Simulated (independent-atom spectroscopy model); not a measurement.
Calculated for a thin film: kinematic factor at the mean atomic weight, Rutherford cross section in the laboratory frame with L'Ecuyer screening, area = atoms × cross section. Energy loss, isotope splitting and nuclear resonances are left out, resolution is ideal, and atoms about as light as the ion give no peak. Conditions: 2 MeV ⁴He ions, scattering angle 165°.

Question: Which composition gives this spectrum?

| energy (keV) | relative intensity |
| --- | --- |
| 1281 | 28.2 |
| 1610 | 16.9 |
| 1777 | 100.0 |

In this model the signal per atom, relative to the largest, is 0.0941 for the peak at 1281, 0.339 for the peak at 1610, 1.00 for the peak at 1777.

A. Cs₂GeCl₁₂
B. CsGeCl₃
C. Cs₂Ge₃Cl₅
D. Cs₂GeCl₆

Answer: D. Assignments: 1281 Cl, 1610 Ge, 1777 Cs. Intensity over signal per atom gives Cl 28.2/0.0941 ≈ 300, Ge 16.9/0.339 ≈ 50, Cs 100.0/1.00 ≈ 100, in the ratio 6 : 1 : 2.
